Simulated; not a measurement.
Point defect: P on a Si site in SiC

All numbers below come from DFT LDA, scalar-relativistic, plane waves, PAW. Run with 420 eV cutoff, 2×2×2 k-mesh, Gaussian smearing of 0.01 eV, collinear spin in charge 0 alone.

Host crystal, relaxed:

```xyz
8
Lattice="3.0584 0.0000 0.0000 -1.5292 2.6487 0.0000 0.0000 0.0000 10.0121" Properties=species:S:1:pos:R:3 pbc="T T T"
Si    1.5292    0.8829    9.3898
Si    0.0000    1.7658    4.3837
Si    0.0000    0.0000    6.8874
Si    0.0000    0.0000    1.8813
C     1.5292    0.8829    7.5072
C     0.0000    1.7658    2.5011
C     0.0000    0.0000    5.0106
C     0.0000    0.0000    0.0045
```

Supercell of 32 atoms, rows in host cell vectors: 0 -2 0; -2 0 0; 0 0 -1. Atoms relax at the host's cell from a start displaced at random by 0.06 Å near the defect, so other minima may exist. The cell is small, so energies carry finite-size errors of tenths of an eV. The host's Kohn–Sham gap is 2.18 eV. Charged cells are corrected for image charges with the computed static dielectric tensor (mean 10.5) and aligned with the host's potential at far atoms (alignment terms reach 0.03 eV). No band-filling term is added, and the Fermi level counts from the host's valence band top.

Starting moments were lost in some runs.

Defect: P on a Si site set at (0.667, 0.333, 0.938) of the host cell. Before relaxation its nearest neighbours are 3 C at 1.87 Å, 1 C at 1.88 Å.

| charge | over the neutral state (eV) | moment (μB) | largest move (Å) | atoms near the site |
| --- | --- | --- | --- | --- |
| +1 | -1.80 | 0.00 | 0.06 | 1 C at 1.81 Å, 3 C at 1.82 Å |
| 0 | 0.00 | 0.00 | 0.08 | 3 C at 1.82 Å, 1 C at 1.83 Å |

Among the charges computed the stable one is +1 at the valence band top, changing to 0 at 1.80 eV. In charge 0 the cell has partly filled bands: a level of the defect may be part filled, the carrier may sit in the host's bands, or levels may cross between the k points, so transitions that involve it are doubtful. Other sites of the defect weren't tried.

Cost: 3 runs of about 4.8 core-minutes in all, on Arm Neoverse V2 (shared hosts).